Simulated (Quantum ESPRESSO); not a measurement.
# AlP: equation of state with LDA

Crystal: AlP.

```
P Al
1.0
     3.86348    0.00000    0.00000
    -1.93174    3.34587    0.00000
     0.00000    0.00000    6.34144
P Al
2 2
Direct
  0.66667 0.33333 0.87493
  0.33333 0.66667 0.37493
  0.66667 0.33333 0.50007
  0.33333 0.66667 0.00007
```

Measurements of this composition are mostly on another form, of space group No. 216.

```yaml
Program: Quantum ESPRESSO 7.5
Task: equation of state
Functional: LDA
Potentials_or_basis: GBRV 1.5 LDA
Cutoff: 612 eV
Density_cutoff: 4898 eV
k_mesh: 8 × 8 × 4
Occupations: fermi-dirac, width 0.05 eV
Spin: no spin polarisation
```

The equilibrium volume is 20.04 Å³/atom and the bulk modulus at fixed shape and positions is 90 GPa. The pressure derivative of the bulk modulus is 4.1.

Energy against volume, from the lowest point:
```
volume (Å³/atom)  energy (meV/atom)
          19.264               9.03
          19.674               1.93
          20.084               0.00
          20.494               2.71
          20.903               9.64
          21.313              20.33
          21.723              34.43
```

All runs of the series together: 96 s on 2 threads of Arm Neoverse V1, with other jobs on the host.

Caveat: the cell was scaled at fixed shape and fractional positions, which overstates the stiffness of a crystal with free parameters, most of all of layers and chains.
